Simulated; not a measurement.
HgTe at several levels of theory

Method: DFT PBE, scalar-relativistic, plane waves. The atoms stay where they are, in a cell that isn't relaxed at these levels; pressure is positive in compression. Spin–orbit coupling is left out, which matters for the gaps of heavy elements.

```
Hg Te
1.0
     4.65544    0.00000    0.00000
    -2.32772    4.03173    0.00000
     0.00000    0.00000   10.42319
Hg Te
3 3
Cartesian
  0.7359 1.2746 0.0000
  -1.5918 2.7571 6.9488
  3.1837 0.0000 3.4744
  1.1303 1.9577 5.2116
  -1.1974 2.0740 1.7372
  2.3949 0.0000 8.6860
```

```json
{
  "Γ-centred k-mesh": "6×6×4",
  "occupation rule": "Gaussian smearing, 0.02 eV",
  "spin treatment": "unpolarised"
}
```

```tsv
set of potentials	cutoff (eV)	gap on mesh (eV)	P (GPa)	largest force (eV/Å)
PAW (default set)	420	0.65	1.1	0.145
PAW (harder set)	690	0.65	1.1	0.147
```

Question: What do the runs give for norm-conserving potentials?

Answer: They give:

| set of potentials | cutoff (eV) | gap on mesh (eV) | P (GPa) | largest force (eV/Å) |
| --- | --- | --- | --- | --- |
| norm-conserving potentials | 1120 | 0.65 | 1.1 | 0.151 |

This form isn't the usual stable structure of the compound.

Run times: 3 timed runs behind this (PBE single point; inputs of 6 atoms) needed 38 s to 1.9 min of wall time each, on one thread of AMD EPYC 7R43 (Zen 3) or Intel Xeon at 2.7 GHz. Launch command: `dft run input.yaml --threads 1 --pin off --max-ram 2560MiB --backend cpu --events-out ev --progress --plain --runs-dir out`. The hosts were shared, and the program was a development build.
